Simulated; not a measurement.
Crystal: TiBr2.

```
Br Ti
1.0
     3.62900    0.00000    0.00000
    -1.81450    3.14281    0.00000
     0.00000    0.00000    6.49200
Br Ti
2 1
Cartesian
  1.8145 1.0476 4.8690
  0.0000 2.0952 1.6230
  0.0000 0.0000 0.0000
```

```yaml
Program: an electronic-structure code
Task: single point
Functional: PBE
Potentials_or_basis: built-in PAW
Cutoff: "420 eV (not typed: the program's choice for these potentials)"
k_mesh: 8 × 8 × 4
Occupations: fermi-dirac, width 0.05 eV
Spin: no spin polarisation
```

On this cell: pressure -0.9 GPa; largest force 0.108 eV/Å; band gap on the k mesh none (metal or under the smearing width).

The same run follows on a disturbed copy (atoms moved at random, drawn with an rms of 0.05 Å):

```
CELL_PARAMETERS angstrom
3.62900 0.00000 0.00000
-1.81450 3.14281 0.00000
0.00000 0.00000 6.49200
ATOMIC_POSITIONS crystal
Br 0.68035 0.33702 0.74900
Br 0.32742 0.64775 0.25329
Ti 0.00309 0.99564 0.99782
```

Question: What does the disturbed cell give?

Answer: The energy (extrapolated to zero smearing) moves by +4.3 meV/atom; pressure -1.3 GPa; largest force 0.342 eV/Å; band gap on the k mesh none (metal or under the smearing width).

Forces in eV/Å, atoms in the order of the input:
```
Br  -0.085 -0.101  0.092
Br   0.024  0.161 -0.301
Ti   0.062 -0.059  0.209
```

Stress tensor (GPa, compression positive):
```
-2.54 -0.17  0.36
-0.17 -1.74  0.87
 0.36  0.87  0.41
```

Caveats: the cell's inner coordinates are idealised or old, which leaves forces on the atoms; semilocal functionals often make such compounds metallic where correlation or magnetic order opens a gap, which also shifts bond lengths; this functional lacks dispersion, which binds the layers, so the pressure and a relaxed spacing across them are unreliable (some runs).

Of two timed runs behind this (PBE single point; inputs of 3 atoms), the shorter needed 2.7 s of wall time and the longer 20 s, on 2 threads of Arm Neoverse N1. Launch command: `dft run input.yaml --threads 2 --pin off --max-ram 5120MiB --backend cpu --events-out ev --progress --plain --runs-dir out`. The hosts were shared, so the times are rough. The program was a development build.
